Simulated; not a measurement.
## Debugging a calculation of ZrS

The input below was meant for crystalline ZrS, with r2SCAN, plane waves and PAW.

```yaml
crystal:
  lattice:
    - [0.0, 4.9605330542, 4.9605330542]
    - [4.9605330542, 0.0, 4.9605330542]
    - [4.9605330542, 4.9605330542, 0.0]
  atoms:
    - { symbol: Zr, position: [0.0, 0.0, 0.0] }
    - { symbol: S, position: [0.5, 0.5, 0.5] }
basis:
  ecutwfc: 500
kpoints:
  mp_grid: { grid: [4, 4, 4] }
hamiltonian:
  xc: r2scan
scf:
  occupations: { method: gaussian, width: 0.1 }
  max_iter: 86
output:
  forces: true
  stress: true
  eigenvalues: true
```

Command:

```bash
dft run input.yaml --threads 1 --pin off --max-ram 2560MiB --backend cpu --events-out ev --progress --plain --runs-dir out
```

The program printed (HF is the Harris–Foulkes energy, dr2 the density residual in eV):

```text
Bands: 13, of which v1, the nominal top of the filled ones, is band 9 counted from 1 (8 counted from 0)
Symmetry: 48 space group operations
Space group: Fm-3m (ITA 225), of the structure as read, at distance tolerance 6.2e-5 Å
k-points: 8 of 64
PAW frozen core: Zr, regenerated for the run's functional (the file was generated under x = pbe(κ = 0.804, μ = 0.2195), c = pbe(β = 0.0667))
PAW frozen core: S, regenerated for the run's functional (the file was generated under x = pbe(κ = 0.804, μ = 0.2195), c = pbe(β = 0.0667))
Initial density: superposition of atomic densities, corrected by the library's trained network
SCF iter   1: HF=-5091.933676 eV  Δρ=3.54e-2  dr2=1.34e1  dr2_τ=2.93e-1
automatic band count: the SCF goes on with 17 bands, as 13 were too few: the levels above may hold too much charge
SCF iter   2: HF=-5101.464367 eV  Δρ=1.37e-1  dr2=1.90e2  dr2_τ=6.28e0  recentre
SCF iter   3: HF=-5091.160630 eV  Δρ=1.80e-2  dr2=3.99e0  dr2_τ=5.02e-2
SCF iter   4: HF=-5091.121567 eV  Δρ=1.37e-2  dr2=1.54e0  dr2_τ=3.10e-2
   ...
SCF iter  13: HF=-5091.176082 eV  Δρ=5.04e-5  dr2=2.86e-5  dr2_τ=3.22e-7
SCF iter  14: HF=-5091.176052 eV  Δρ=2.64e-6  dr2=1.49e-8  dr2_τ=2.16e-9
SCF iter  15: F=-5091.176052 eV  HF=-5091.176052 eV  Δρ=1.52e-6  dr2=1.94e-8  dr2_τ=5.06e-10
SCF 1 converged in 15 iterations: F = -5091.176052 eV  dr2 = 1.94e-8
SCF converged after 15 iterations
Free energy (F): -5091.176052 eV
E sigma→0 (E₀):  -5091.101334 eV
Entropy (-TS):   -0.149435 eV (-74.718 meV/atom)
Fermi energy:    -1.834678 eV
--- Forces (eV/Å), atoms counted from 1 ---
  atom   1  Zr    -0.00000000     0.00000000    -0.00000000
  atom   2  S      0.00000000    -0.00000000    -0.00000000
--- Stress (GPa, compression-positive) ---
       -2.719569      -0.000000       0.000000
       -0.000000      -2.719569       0.000000
        0.000000       0.000000      -2.719569
  P = ⅓ Tr σ = -2.7196 GPa (-27.196 kbar)
```

**Question.** What is the cause?
A. A cutoff meant in rydberg typed as eV
B. Lattice vectors in bohr read as angstrom
C. Too few SCF iterations allowed
D. Spin-orbit coupling without non-collinear spin
E. A Hubbard U on a shell that the atom lacks

**Answer.** B. Every length is 1.89 times too long, so the atoms are nearly free. The cure is the vectors in angstrom.

Mended input, as a difference (which also takes the mesh and iteration limit of the reference run):

```diff
 crystal:
   lattice:
-    - [0.0, 4.9605330542, 4.9605330542]
-    - [4.9605330542, 0.0, 4.9605330542]
-    - [4.9605330542, 4.9605330542, 0.0]
+    - [0.0, 2.625, 2.625]
+    - [2.625, 0.0, 2.625]
+    - [2.625, 2.625, 0.0]
 kpoints:
-  mp_grid: { grid: [4, 4, 4] }
+  mp_grid: { grid: [14, 14, 14] }
 scf:
-  max_iter: 86
```

With the mended input the run converges and gives a pressure of -1.98 GPa, no gap. The faulty run's energy lay 6.43 eV per atom higher.

The mended run took 5.2 s on 1 thread of Intel(R) Xeon(R) Platinum 8559C (Emerald Rapids), on a shared host, peak memory 0.53 GiB.